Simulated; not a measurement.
Input and command of a calculation (plane waves; scalar-relativistic PAW potentials unless the input names others):

```yaml
crystal:
  lattice:
    - [3.6674319503, 0.0, 0.0]
    - [-1.8337159751, 3.1760892356, 0.0]
    - [0.0, 0.0, 4.7596617801]
  atoms:
    - { symbol: Pt, position: [0.3333333333, 0.6666666667, 0.0093372404] }
    - { symbol: Se, position: [0.0, 0.0, 0.7359085908] }
    - { symbol: S, position: [0.6666666667, 0.3333333333, 0.2547541688] }
basis:
  ecutwfc: "800 eV"
kpoints:
  mp_grid: { grid: [15, 15, 10] }
hamiltonian:
  xc: pbesol
scf:
  occupations: { method: gaussian, width: 0.15 }
output:
  forces: true
  eigenvalues: true
  stress: true
```

```bash
dft run input.yaml --threads 2 --pin off --max-ram 5120MiB --backend cpu --events-out ev --progress --plain --runs-dir out
```

Abridged log:
```
Pseudopotentials: kind: paw
Pseudopotential: Pt, paw, valence charge 18, recommended cutoff 420 eV (normal)
Pseudopotential: Se, paw, valence charge 16, recommended cutoff 420 eV (normal)
Pseudopotential: S, paw, valence charge 6, recommended cutoff 420 eV (normal)
Functional definition: PBEsol
Crystal: 3 atoms, lattice volume = 55.441 Å³
Basis set: ecut = 800 eV, 2871 PW (Γ), exchange–correlation on 72×72×90 points (8 copies of the dense FFT grid, shifted against one another)
Bands: 24, of which v1, the nominal top of the filled ones, is band 20 counted from 1 (19 counted from 0)
Symmetry: 6 space group operations
Space group: P3m1 (ITA 156), of the structure as read, at distance tolerance 3.8e-5 Å
k-points: 238 of 2250 (time reversal used)
Initial density: superposition of atomic densities (neutral atoms: chi_scale 0, normalization atom), corrected by the library's trained network
Initial wavefunctions: pseudopotential atomic-orbital guess
Functional: x = pbesol(κ = 0.804, μ = 0.12345679), c = pbesol(β = 0.046)
SCF iter   1: F=—  HF=-18694.151325 eV  |F-HF|=—  |Δ(HF+E_count)|=         —  Δρ=3.80e-3  dr2=7.95e-3  ethr=1.77e-3  ⟨swp⟩=5.1  Hψ=24088  notcnv=0
SCF iter   2: F=—  HF=-18694.150351 eV  |F-HF|=—  |Δ(HF+E_count)|=   9.73e-4  Δρ=2.09e-3  dr2=2.73e-3  ethr=1.99e-5  ⟨swp⟩=3.0  Hψ=12472  notcnv=0
SCF iter   3: F=—  HF=-18694.149889 eV  |F-HF|=—  |Δ(HF+E_count)|=   4.62e-4  Δρ=5.83e-4  dr2=2.92e-4  ethr=6.81e-6  ⟨swp⟩=2.0  Hψ=8051  notcnv=0
SCF iter   4: F=—  HF=-18694.149857 eV  |F-HF|=—  |Δ(HF+E_count)|=   3.27e-5  Δρ=2.28e-4  dr2=3.57e-5  ethr=7.30e-7  ⟨swp⟩=2.4  Hψ=8847  notcnv=0
SCF iter   5: F=—  HF=-18694.149856 eV  |F-HF|=—  |Δ(HF+E_count)|=   9.85e-7  Δρ=8.61e-5  dr2=6.27e-6  ethr=8.93e-8  ⟨swp⟩=2.2  Hψ=8783  notcnv=0
SCF iter   6: F=—  HF=-18694.149856 eV  |F-HF|=—  |Δ(HF+E_count)|=   7.52e-7  Δρ=4.14e-5  dr2=1.61e-6  ethr=1.57e-8  ⟨swp⟩=2.0  Hψ=9520  notcnv=0
SCF iter   7: F=—  HF=-18694.149856 eV  |F-HF|=—  |Δ(HF+E_count)|=   5.06e-9  Δρ=1.50e-5  dr2=1.72e-7  ethr=4.01e-9  ⟨swp⟩=2.0  Hψ=8942  notcnv=0
SCF iter   8: F=-18694.149856 eV  HF=-18694.149856 eV  |F-HF|=2.47e-9  |Δ(HF+E_count)|=   1.70e-8  Δρ=3.86e-6  dr2=1.47e-8  ethr=2.50e-10  ⟨swp⟩=4.0  Hψ=18761  notcnv=0
SCF 1 converged in 8 iterations: F = -18694.149856 eV  dr2 = 1.47e-8
SCF converged after 8 iterations
Free energy (F): -18694.149856 eV
Harris-Foulkes:  -18694.149856 eV  (|F-HF|=2.47e-9)
Internal energy: -18694.144554 eV  (E = F + TS)
E sigma→0 (E₀):  -18694.147205 eV
Entropy (-TS):   -0.005302 eV (-1.767 meV/atom)
Fermi energy:    13.027745 eV
--- Forces (eV/Å), atoms counted from 1 ---
  atom   1  Pt     0.00000000     0.00000000    -0.00066501
  atom   2  Se     0.00000000     0.00000000     0.00285341
  atom   3  S      0.00000000     0.00000000    -0.00215278
--- Stress (GPa, compression-positive) ---
        0.003373       0.000000       0.000000
        0.000000       0.003373       0.000000
        0.000000       0.000000      -0.061594
  P = ⅓ Tr σ = -0.0183 GPa (-0.183 kbar)
```

Apart from outputs and empty bands, the input differs from a reference run on usual settings in basis.ecutwfc: 420 → "800 eV". The reference, at the same geometry, gave pressure -0.01 GPa, largest force 0.002 eV/Å, no gap on the mesh. This run converged in 8 SCF iterations (reference: 8) with an energy at zero smearing 1.35 meV/atom below the reference's, pressure -0.02 GPa, largest force 0.003 eV/Å, no gap on the mesh.

Time: 16 s on 2 threads of Intel(R) Xeon(R) 6975P-C (Granite Rapids) (shared host), peak memory 0.89 GiB.